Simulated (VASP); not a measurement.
# KNbO3 (P4mm) in VASP: notebook, part 2 of 2

VASP 6.6.1. The steps go on from the part before.

### 5 Optical spectrum, r2SCAN+U (volume scaled by 0.96)

File INCAR:

```
ALGO = Normal ; CSHIFT = 0.1
EDIFF = 1E-6 ; ENCUT = 520
ISIF = 2 ; ISMEAR = -1
LASPH = True ; LCHARG = False
LDAU = True ; LDAUJ = 0 0 0
LDAUL = 2 -1 -1 ; LDAUPRINT = 1
LDAUTYPE = 2 ; LDAUU = 5 0 0
LMAXMIX = 4 ; LMIXTAU = True
LOPTICS = True ; LREAL = False
LWAVE = False ; METAGGA = R2SCAN
NBANDS = 44 ; NEDOS = 1000
NELM = 60 ; PREC = Accurate
SIGMA = 0.05
```

File KPOINTS:

```
k-points
0
Gamma
  7 7 7
```

File POSCAR:

```
KNbO3
1.0
    3.9419933796      0.0000000000      0.0000000000
    0.0000000000      3.9419933796      0.0000000000
    0.0000000000      0.0000000000      4.0080878632
Nb K O
1 1 3
Direct
    0.5000000000      0.5000000000      0.5000000000
    0.0000000000      0.0000000000      0.0180000000
    0.0000000000      0.5000000000      0.5400000000
    0.5000000000      0.0000000000      0.5400000000
    0.5000000000      0.5000000000      0.0440000000
```

Potentials or basis: VASP PAW PBE potentials, release 64 (Nb_sv, K_sv, O).

Started as:

```sh
$ cat potpaw_PBE.64/Nb_sv/POTCAR potpaw_PBE.64/K_sv/POTCAR potpaw_PBE.64/O/POTCAR > POTCAR
$ mpirun -np 1 vasp_std > vasp.out
```

OUTCAR:

```text
EDIFF = 1E-6
   ENCUT = 520
   ISIF = 2
   ISMEAR = -1
   LASPH = True
   LREAL = False
   METAGGA = R2SCAN
   NELM = 60
   PREC = Accurate

 ion  position               nearest neighbor table
   1  0.500  0.500  0.500-   5 1.83   4 1.98   3 1.98   4 1.98   3 1.98   5 2.18   2 3.39   2 3.39
                             2 3.39   2 3.39
   2  0.000  0.000  0.018-   3 2.75   4 2.75   3 2.75   4 2.75   5 2.79   5 2.79   5 2.79   5 2.79
                             4 2.87   3 2.87   4 2.87   3 2.87   1 3.39   1 3.39   1 3.39   1 3.39
   3  0.000  0.500  0.540-   1 1.98   1 1.98   2 2.75   2 2.75   2 2.87   2 2.87
   4  0.500  0.000  0.540-   1 1.98   1 1.98   2 2.75   2 2.75   2 2.87   2 2.87
   5  0.500  0.500  0.044-   1 1.83   1 2.18   2 2.79   2 2.79   2 2.79   2 2.79

  LATTYP: Found a simple tetragonal cell.
 ALAT       =     3.9419933796
 C/A-ratio  =     1.0167667668

  Lattice vectors:

 A1 = (   3.9419933796,   0.0000000000,   0.0000000000)
 A2 = (   0.0000000000,   3.9419933796,   0.0000000000)
 A3 = (   0.0000000000,   0.0000000000,   4.0080878632)

Analysis of symmetry for initial positions (statically):
=====================================================================
 Subroutine PRICEL returns:
 Original cell was already a primitive cell.

 Routine SETGRP: Setting up the symmetry group for a
 simple tetragonal supercell.

 Subroutine GETGRP returns: Found  8 space group operations
 (whereof  8 operations were pure point group operations)
 out of a pool of 16 trial point group operations.

The static configuration has the point symmetry C_4v.

Analysis of symmetry for dynamics (positions and initial velocities):
[... 1082 lines left out ...]

  FREE ENERGIE OF THE ION-ELECTRON SYSTEM (eV)
  ---------------------------------------------------
  free  energy   TOTEN  =       -59.0375173820 eV

  energy  without entropy=      -59.0375173820  energy(sigma->0) =      -59.03751738

 electrical conductivity sigma (Mega S m-1) (frequency dependency in vasprun.xml)
  --------------------------------------------------------------------------------------
         NaN         NaN         NaN
         NaN         NaN         NaN
         NaN         NaN         NaN

  frequency dependent IMAGINARY DIELECTRIC FUNCTION (independent particle, no local field effects) density-density
     E(ev)      X         Y         Z        XY        YZ        ZX
  --------------------------------------------------------------------------------------------------------------
     0.00000    -0.00000    -0.00000    -0.00000     0.00000     0.00000     0.00000
     1.01881     0.00000     0.00000     0.00000     0.00000    -0.00000     0.00000
     2.03762     0.00000     0.00000     0.00000     0.00000    -0.00000     0.00000
     3.05644     0.00000     0.00000     0.00000     0.00000    -0.00000     0.00000
     4.07525     0.05406     0.05406     0.00059     0.00000    -0.00000    -0.00000
     5.09406     5.61365     5.61365     3.41907     0.00000     0.00000     0.00000
[... 92 lines left out ...]
    99.84355     0.00000     0.00000     0.00000     0.00000    -0.00000     0.00000
   100.86237     0.00000     0.00000     0.00000     0.00000    -0.00000     0.00000

  frequency dependent      REAL DIELECTRIC FUNCTION (independent particle, no local field effects) density-density
     E(ev)        X           Y           Z          XY          YZ          ZX
  --------------------------------------------------------------------------------------------------------------
     0.00000     4.58105     4.58105     4.36946     0.00000    -0.00000     0.00000
     1.01881     4.66263     4.66263     4.42928     0.00000    -0.00000     0.00000
     2.03762     4.95138     4.95138     4.63071     0.00000     0.00000     0.00000
     3.05644     5.70893     5.70893     5.07092     0.00000     0.00000     0.00000
     4.07525     6.86943     6.86943     6.19429    -0.00000     0.00000     0.00000
     5.09406     5.03591     5.03591     7.22156    -0.00000     0.00000    -0.00000
[... 92 lines left out ...]
    99.84355     0.93807     0.93807     0.93819    -0.00000    -0.00000     0.00000
   100.86237     0.93940     0.93940     0.93953    -0.00000    -0.00000     0.00000

  frequency dependent IMAGINARY DIELECTRIC FUNCTION (independent particle, no local field effects) current-current
     E(ev)      X         Y         Z        XY        YZ        ZX
  --------------------------------------------------------------------------------------------------------------
     0.00000     0.00000     0.00000     0.00000     0.00000     0.00000    -0.00000
     1.01881     0.00000     0.00000     0.00000     0.00000     0.00000     0.00000
     2.03762     0.00000     0.00000     0.00000     0.00000    -0.00000     0.00000
     3.05644     0.00000     0.00000     0.00000     0.00000     0.00000     0.00000
     4.07525     0.04921     0.04921     0.00069     0.00000     0.00000     0.00000
     5.09406     5.64607     5.64607     3.43904     0.00000    -0.00000     0.00000
[... 92 lines left out ...]
    99.84355     0.00000     0.00000     0.00000     0.00000     0.00000     0.00000
   100.86237     0.00000     0.00000     0.00000     0.00000     0.00000     0.00000

  frequency dependent      REAL DIELECTRIC FUNCTION (independent particle, no local field effects) current-current
     E(ev)        X           Y           Z          XY          YZ          ZX
  --------------------------------------------------------------------------------------------------------------
     0.00000     4.58150     4.58150     4.36980    -0.00000    -0.00000    -0.00000
     1.01881     4.66227     4.66227     4.42903    -0.00000    -0.00000    -0.00000
     2.03762     4.95091     4.95091     4.63040    -0.00000    -0.00000    -0.00000
     3.05644     5.70794     5.70794     5.07048    -0.00000    -0.00000    -0.00000
     4.07525     6.85734     6.85734     6.19301    -0.00000     0.00000    -0.00000
     5.09406     4.81364     4.81364     7.07888    -0.00000     0.00000    -0.00000
[... 92 lines left out ...]
    99.84355     0.93807     0.93807     0.93819     0.00000     0.00000    -0.00000
   100.86237     0.93940     0.93940     0.93953     0.00000     0.00000    -0.00000
```

OSZICAR:

```text
N       E                     dE             d eps       ncg     rms          rms(c)
DAV:   1     0.347720000601E+03    0.34772E+03   -0.20842E+04  3520   0.952E+02
DAV:   2    -0.573532343086E+02   -0.40507E+03   -0.37905E+03  4012   0.334E+02
DAV:   3    -0.818732703796E+02   -0.24520E+02   -0.24101E+02  5864   0.752E+01
DAV:   4    -0.829357465555E+02   -0.10625E+01   -0.10486E+01  5176   0.119E+01
[... 12 lines left out ...]
DAV:  17    -0.590375157251E+02   -0.44262E-04   -0.18054E-05  4100   0.261E-02    0.651E-03
DAV:  18    -0.590375101271E+02    0.55980E-05   -0.41518E-06  4392   0.114E-02    0.153E-03
DAV:  19    -0.590375162395E+02   -0.61124E-05   -0.19676E-06  3832   0.889E-03    0.670E-04
DAV:  20    -0.590375174750E+02   -0.12355E-05   -0.60007E-07  3376   0.495E-03    0.357E-04
DAV:  21    -0.590375173820E+02    0.92940E-07   -0.79416E-08  2252   0.225E-03
   1 F= -.59037517E+02 E0= -.59037517E+02  d E =-.523504E-10
 imaginary and real dielectric function
```

Wall time 6.6 min (1 thread of AMD EPYC 7R13 (Zen 3), shared host); peak memory 0.3 GiB.

What came out:

```yaml
Free_energy: -59.0375 eV
Pressure: 12.0 GPa
Largest_force: 1.867 eV/Å
Band_gap_on_the_k_mesh: 2.85 eV, indirect (least direct gap 3.70 eV)
```

Forces on the atoms (eV/Å):
```
Nb   0.000  0.000  1.860
K    0.000  0.000 -0.021
O    0.000  0.000  0.014
O    0.000  0.000  0.014
O    0.000  0.000 -1.867
```

Dielectric function (mean over the directions given):
```
energy (eV)  real part  imaginary part
       0.31       4.52            0.00
       0.71       4.55            0.00
       1.22       4.62            0.00
       1.73       4.74            0.00
       2.24       4.93            0.00
       2.75       5.23            0.00
       3.26       5.75            0.00
       3.77       6.18            1.49
       4.28       7.73            0.21
       4.79       6.69            5.21
       5.30       4.81            4.89
       5.81       6.09            6.69
       6.32       1.68            4.44
       6.83       0.04            3.95
       7.34       1.24            1.10
       7.84       2.63            1.68
       8.35       2.59            2.19
       8.86       3.33            2.72
       9.37       2.02            3.34
       9.88       1.99            3.47
      10.29       2.56            2.74
      10.80       0.77            6.37
      11.31      -0.14            3.11
      11.82       0.18            1.90
      12.33       0.39            1.71
      12.84       0.66            1.86
      13.35       0.70            1.97
      13.86       0.90            2.01
      14.37       0.38            2.16
      14.87       0.21            1.61
      15.38       0.45            0.94
      15.89       0.82            1.25
      16.40       0.76            0.96
      16.91       1.11            0.70
      17.42       1.25            1.30
      17.93       1.16            0.87
      18.44       1.41            1.10
      18.95       1.55            0.95
      19.46       1.53            1.49
      19.97       1.59            1.33
```

Eigenvalues of the final occupation matrices:
```tsv
site	spin	trace	eigenvalues
site 1 d	1	0.83	0.11 0.12 0.12 0.23 0.25
site 1 d	2	0.83	0.11 0.12 0.12 0.23 0.25
```

Caveat: spectra need much finer meshes, so this one isn't converged; independent-particle spectra lack excitons; the PAW data sets were made with another functional, which shifts forces and pressure a little; an odd mesh through Γ misses points on the zone boundary, where band edges often lie.

### 6 For comparison

An earlier run on the cell as given: functional PBE; potentials or basis VASP PAW PBE potentials, release 64 (Nb_sv, K_sv, O); cutoff 520 eV; k mesh 7 × 7 × 7; occupations fermi-dirac, width 0.05 eV; no spin polarisation.

- Pressure: 3.2 GPa
- Largest force: 0.189 eV/Å
- Band gap on the k mesh: 1.66 eV, indirect (least direct gap 2.42 eV)

### 7 Overview

```csv
task,level,U,cell,smearing,gap on the mesh (eV),pressure (GPa),largest force (eV/Å)
Berry-phase polarisation,PBE,-,as given,gaussian 0.02 eV,-,-,-
optical spectrum,r2SCAN+U,Nb d U = 5 eV,volume scaled by 0.96,fermi-dirac 0.05 eV,2.85,12.0,1.87
single point,PBE,-,as given,fermi-dirac 0.05 eV,1.66,3.2,0.19
```

Alike in all rows: potentials or basis VASP PAW PBE potentials, release 64 (Nb_sv, K_sv, O); no spin polarisation; k mesh 7 × 7 × 7; cutoff (eV) 520.

Caveats: an odd mesh through Γ misses points on the zone boundary, where band edges often lie (some runs); spectra need much finer meshes, so this one isn't converged (some runs); independent-particle spectra lack excitons (some runs); the PAW data sets were made with another functional, which shifts forces and pressure a little (some runs).

Absolute energies hang on the potentials; compare differences alone.
